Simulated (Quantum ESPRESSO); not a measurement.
# TiPd2 (I4/mmm) in Quantum ESPRESSO: equation of state, part 2 of 2

Quantum ESPRESSO 7.5. The steps go on from the part before.

### Step 3. Single point, PBEsol, 15.06 Å³/atom

pw.in reads:

```
&CONTROL
  calculation = 'scf'
  prefix = 'pwscf'
  outdir = './tmp'
  pseudo_dir = './pseudo'
  tprnfor = .true.
  tstress = .true.
  disk_io = 'nowf'
/
&SYSTEM
  ibrav = 0
  nat = 3
  ntyp = 2
  ecutwfc = 45
  ecutrho = 360
  nbnd = 31
  occupations = 'smearing'
  smearing = 'fd'
  degauss = 0.00367493
/
&ELECTRONS
  conv_thr = 6d-10
  electron_maxstep = 120
  mixing_beta = 0.5
/
ATOMIC_SPECIES
Pd   106.4200 pd_pbesol_v1.4.uspp.F.UPF
Ti    47.8670 ti_pbesol_v1.4.uspp.F.UPF
CELL_PARAMETERS angstrom
  -1.6152682872    1.6152682872    4.3289252838
   1.6152682872   -1.6152682872    4.3289252838
   1.6152682872    1.6152682872   -4.3289252838
ATOMIC_POSITIONS crystal
Pd     0.3431350000    0.3431350000    0.0000000000
Pd     0.6568650000    0.6568650000    0.0000000000
Ti     0.0000000000    0.0000000000    0.0000000000
K_POINTS automatic
11 11 11 0 0 0
```

Potentials or basis: GBRV 1.5 PBEsol.

Launch:

```sh
> OMP_NUM_THREADS=1 mpirun -n 2 pw.x -nk 2 -in pw.in > pw.out
```

Run time: 74 s. Hardware: 2 MPI ranks of Intel Xeon 6975P-C (Granite Rapids), shared host; peak memory 0.34 GiB.

Results (log left out):

- Free energy: -7028.2659 eV
- Pressure: -1.7 GPa
- Largest force: 0.031 eV/Å
- Band gap on the k mesh: none (metal or under the smearing width)

### Step 4. Single point, PBEsol, 15.37 Å³/atom

Edit pw.in of step 3 so:

```diff
@@ -29,5 +29,5 @@
 CELL_PARAMETERS angstrom
-  -1.6152682872    1.6152682872    4.3289252838
-   1.6152682872   -1.6152682872    4.3289252838
-   1.6152682872    1.6152682872   -4.3289252838
+  -1.6264084206    1.6264084206    4.3587808844
+   1.6264084206   -1.6264084206    4.3587808844
+   1.6264084206    1.6264084206   -4.3587808844
 ATOMIC_POSITIONS crystal
```

Potentials or basis: GBRV 1.5 PBEsol.

Launch:

```sh
> OMP_NUM_THREADS=1 mpirun -n 2 pw.x -nk 2 -in pw.in > pw.out
```

pw.out:

```text
This program is part of the open-source Quantum ESPRESSO suite
     for quantum simulation of materials; please cite
[... 6 lines left out ...]
     using ibrav=0 with symmetry is DISCOURAGED, use correct ibrav instead

     K-points division:     npool     =       2
     Subspace diagonalization in iterative solution of the eigenvalue problem:
     a serial algorithm will be used

     G-vector sticks info
     --------------------
     sticks:   dense  smooth     PW     G-vecs:    dense   smooth      PW
     Sum        2059    1021    339                35969    12687    2453

     Using Slab Decomposition

     bravais-lattice index     =            0
     lattice parameter (alat)  =       9.3134  a.u.
     unit-cell volume          =     311.2296 (a.u.)^3
     number of atoms/cell      =            3
     number of atomic types    =            2
     number of electrons       =        44.00
     number of Kohn-Sham states=           31
     kinetic-energy cutoff     =      45.0000  Ry
     charge density cutoff     =     360.0000  Ry
     scf convergence threshold =      6.0E-10
     mixing beta               =       0.5000
     number of iterations used =            8  plain     mixing
     Exchange-correlation= SLA  PW   PSX  PSC
                           (   1   4  10   8   0   0   0)

     celldm(1)=   9.313375  celldm(2)=   0.000000  celldm(3)=   0.000000
     celldm(4)=   0.000000  celldm(5)=   0.000000  celldm(6)=   0.000000

     crystal axes: (cart. coord. in units of alat)
               a(1) = (  -0.330006   0.330006   0.884416 )
               a(2) = (   0.330006  -0.330006   0.884416 )
               a(3) = (   0.330006   0.330006  -0.884416 )

     reciprocal axes: (cart. coord. in units 2 pi/alat)
               b(1) = ( -0.000000  1.515125  0.565345 )
               b(2) = (  1.515125 -0.000000  0.565345 )
               b(3) = (  1.515125  1.515125  0.000000 )

     PseudoPot. # 1 for Pd read from file:
     pd_pbesol_v1.4.uspp.F.UPF
     Pseudo is Ultrasoft + core correction, Zval = 16.0
     Generated by new atomic code, or converted to UPF format
     Using radial grid of  887 points,  6 beta functions with:
                l(1) =   0
                l(2) =   0
                l(3) =   1
                l(4) =   1
                l(5) =   2
                l(6) =   2
     Q(r) pseudized with  8 coefficients,  rinner =    1.130   1.130   1.130
                                                       1.130   1.130

     PseudoPot. # 2 for Ti read from file:
     ti_pbesol_v1.4.uspp.F.UPF
     Pseudo is Ultrasoft + core correction, Zval = 12.0
     Generated by new atomic code, or converted to UPF format
     Using radial grid of  851 points,  6 beta functions with:
                l(1) =   0
                l(2) =   0
                l(3) =   1
                l(4) =   1
                l(5) =   2
                l(6) =   2
     Q(r) pseudized with  6 coefficients,  rinner =    1.000   1.000   1.000
                                                       1.000   1.000

     atomic species   valence    mass     pseudopotential
     Pd               16.00   106.42000     Pd( 1.00)
     Ti               12.00    47.86700     Ti( 1.00)

     16 Sym. Ops., with inversion, found

   Cartesian axes

     site n.     atom                  positions (alat units)
         1        Pd     tau(   1) = (  -0.0000000  -0.0000000   0.6069485  )
         2        Pd     tau(   2) = (  -0.0000000  -0.0000000   1.1618845  )
         3        Ti     tau(   3) = (   0.0000000   0.0000000   0.0000000  )

     number of k points=   126  Fermi-Dirac smearing, width (Ry)=  0.0037

     Number of k-points >= 100: set verbosity='high' to print them.

     Dense  grid:    35969 G-vectors     FFT dimensions: (  60,  60,  60)

     Smooth grid:    12687 G-vectors     FFT dimensions: (  40,  40,  40)

     Check: negative core charge=   -0.000005

     Initial potential from superposition of free atoms

     starting charge      41.9999, renormalised to      44.0000

     negative rho (up, down):  1.561E-01 0.000E+00
     Starting wfcs are   34 randomized atomic wfcs

     Self-consistent Calculation

     iteration #  1     ecut=    45.00 Ry     beta= 0.50
     Davidson diagonalization with overlap
     ethr =  1.00E-02,  avg # of iterations =  3.7

     negative rho (up, down):  1.474E-01 0.000E+00

     total energy              =    -492.64055229 Ry
     estimated scf accuracy    <      39.23458883 Ry

     iteration #  2     ecut=    45.00 Ry     beta= 0.50
     Davidson diagonalization with overlap
     ethr =  1.00E-02,  avg # of iterations =  3.8

     negative rho (up, down):  1.542E-01 0.000E+00

     total energy              =    -510.86691567 Ry
     estimated scf accuracy    <      69.75133407 Ry
[... 280 lines left out ...]
     iteration # 34     ecut=    45.00 Ry     beta= 0.50
     Davidson diagonalization with overlap
     ethr =  4.15E-12,  avg # of iterations =  2.0

     negative rho (up, down):  1.558E-01 0.000E+00

     total energy              =    -516.56660696 Ry
     estimated scf accuracy    <          1.5E-09 Ry

     iteration # 35     ecut=    45.00 Ry     beta= 0.50
     Davidson diagonalization with overlap
     ethr =  3.36E-12,  avg # of iterations =  1.0

     negative rho (up, down):  1.558E-01 0.000E+00

     End of self-consistent calculation

     Number of k-points >= 100: set verbosity='high' to print the bands.

     the Fermi energy is    17.1803 ev

!    total energy              =    -516.56660696 Ry
     estimated scf accuracy    <          4.7E-12 Ry
     smearing contrib. (-TS)   =      -0.00142363 Ry
     internal energy E=F+TS    =    -516.56518332 Ry

     The total energy is F=E-TS. E is the sum of the following terms:
     one-electron contribution =    -134.05657735 Ry
     hartree contribution      =      97.65933849 Ry
     xc contribution           =     -80.13537751 Ry
     ewald contribution        =    -400.03256695 Ry

     convergence has been achieved in  35 iterations

     negative rho (up, down):  1.558E-01 0.000E+00

     Forces acting on atoms (cartesian axes, Ry/au):

     atom    1 type  1   force =     0.00000000    0.00000000    0.00107428
     atom    2 type  1   force =     0.00000000    0.00000000   -0.00107428
     atom    3 type  2   force =     0.00000000    0.00000000    0.00000000

     Total force =     0.001519     Total SCF correction =     0.000012

     Computing stress (Cartesian axis) and pressure

     negative rho (up, down):  1.558E-01 0.000E+00
          total   stress  (Ry/bohr**3)                   (kbar)     P=      -52.44
  -0.00034080  -0.00000000  -0.00000000          -50.13       -0.00       -0.00
  -0.00000000  -0.00034080  -0.00000000           -0.00      -50.13       -0.00
  -0.00000000  -0.00000000  -0.00038780           -0.00       -0.00      -57.05

=------------------------------------------------------------------------------=
   JOB DONE.
=------------------------------------------------------------------------------=
```

It took 2.3 min on 2 MPI ranks of Intel Xeon 6975P-C (Granite Rapids), shared host; peak memory 0.34 GiB.

What came out:

```yaml
Free_energy: -7028.2467 eV
Pressure: -5.2 GPa
Largest_force: 0.028 eV/Å
Band_gap_on_the_k_mesh: none (metal or under the smearing width)
```

### Step 5. Single point, PBEsol, 15.69 Å³/atom

Edit pw.in of step 4 so:

```diff
@@ -29,5 +29,5 @@
 CELL_PARAMETERS angstrom
-  -1.6264084206    1.6264084206    4.3587808844
-   1.6264084206   -1.6264084206    4.3587808844
-   1.6264084206    1.6264084206   -4.3587808844
+  -1.6373980000    1.6373980000    4.3882330000
+   1.6373980000   -1.6373980000    4.3882330000
+   1.6373980000    1.6373980000   -4.3882330000
 ATOMIC_POSITIONS crystal
```

Launch:

```sh
> OMP_NUM_THREADS=1 mpirun -n 2 pw.x -nk 2 -in pw.in > pw.out
```

Run time: 98 s. Hardware: 2 MPI ranks of Intel Xeon 6975P-C (Granite Rapids), shared host; peak memory 0.36 GiB.

Results (log left out):

```yaml
Free_energy: -7028.2080 eV
Pressure: -8.4 GPa
Largest_force: 0.083 eV/Å
Band_gap_on_the_k_mesh: none (metal or under the smearing width)
```

### Step 6. Single point, PBEsol, 16.00 Å³/atom

Edit pw.in of step 5 so:

```diff
@@ -29,5 +29,5 @@
 CELL_PARAMETERS angstrom
-  -1.6373980000    1.6373980000    4.3882330000
-   1.6373980000   -1.6373980000    4.3882330000
-   1.6373980000    1.6373980000   -4.3882330000
+  -1.6482420114    1.6482420114    4.4172949926
+   1.6482420114   -1.6482420114    4.4172949926
+   1.6482420114    1.6482420114   -4.4172949926
 ATOMIC_POSITIONS crystal
```

Potentials or basis: GBRV 1.5 PBEsol.

Launch:

```sh
> OMP_NUM_THREADS=1 mpirun -n 2 pw.x -nk 2 -in pw.in > pw.out
```

It took 1.9 min on 2 MPI ranks of Intel Xeon 6975P-C (Granite Rapids), shared host; peak memory 0.36 GiB.

Results (log left out):

```
Free energy            : -7028.1520 eV
Pressure               : -11.1 GPa
Largest force          : 0.135 eV/Å
Band gap on the k mesh : none (metal or under the smearing width)
```

### Step 7. Single point, PBEsol, 16.31 Å³/atom

Edit pw.in of step 6 so:

```diff
@@ -29,5 +29,5 @@
 CELL_PARAMETERS angstrom
-  -1.6482420114    1.6482420114    4.4172949926
-   1.6482420114   -1.6482420114    4.4172949926
-   1.6482420114    1.6482420114   -4.4172949926
+  -1.6589451815    1.6589451815    4.4459795301
+   1.6589451815   -1.6589451815    4.4459795301
+   1.6589451815    1.6589451815   -4.4459795301
 ATOMIC_POSITIONS crystal
```

Launch:

```sh
> OMP_NUM_THREADS=1 mpirun -n 2 pw.x -nk 2 -in pw.in > pw.out
```

Run time: 2.2 min. Hardware: 2 MPI ranks of Intel Xeon 6975P-C (Granite Rapids), shared host; peak memory 0.36 GiB.

The run converged. Its results:

```yaml
Free_energy: -7028.0807 eV
Pressure: -13.6 GPa
Largest_force: 0.184 eV/Å
Band_gap_on_the_k_mesh: none (metal or under the smearing width)
```

### Step 8. Single point, PBEsol, 16.63 Å³/atom

Edit pw.in of step 7 so:

```diff
@@ -29,5 +29,5 @@
 CELL_PARAMETERS angstrom
-  -1.6589451815    1.6589451815    4.4459795301
-   1.6589451815   -1.6589451815    4.4459795301
-   1.6589451815    1.6589451815   -4.4459795301
+  -1.6695119962    1.6695119962    4.4742986346
+   1.6695119962   -1.6695119962    4.4742986346
+   1.6695119962    1.6695119962   -4.4742986346
 ATOMIC_POSITIONS crystal
```

Launch:

```sh
> OMP_NUM_THREADS=1 mpirun -n 2 pw.x -nk 2 -in pw.in > pw.out
```

It took 1.9 min on 2 MPI ranks of Intel Xeon 6975P-C (Granite Rapids), shared host; peak memory 0.36 GiB.

It converged, with:

- Free energy: -7027.9960 eV
- Pressure: -15.7 GPa
- Largest force: 0.230 eV/Å
- Band gap on the k mesh: none (metal or under the smearing width)

### Step 9. Equation of state, PBEsol

Potentials or basis: GBRV 1.5 PBEsol.

No new run: the results of the series are fitted here.

What came out:

```
Equilibrium volume                        : 14.94 Å³/atom
Bulk modulus at fixed shape and positions : 188 GPa
Pressure derivative of the bulk modulus   : 4.9
```

Energy against volume, from the lowest point:
| volume (Å³/atom) | energy (meV/atom) |
| --- | --- |
| 14.746 | 0.99 |
| 15.059 | 0.00 |
| 15.373 | 6.38 |
| 15.687 | 19.28 |
| 16.001 | 37.95 |
| 16.314 | 61.71 |
| 16.628 | 89.97 |

Caveat: the cell was scaled at fixed shape and fractional positions, which overstates the stiffness of a crystal with free parameters, most of all of layers and chains.
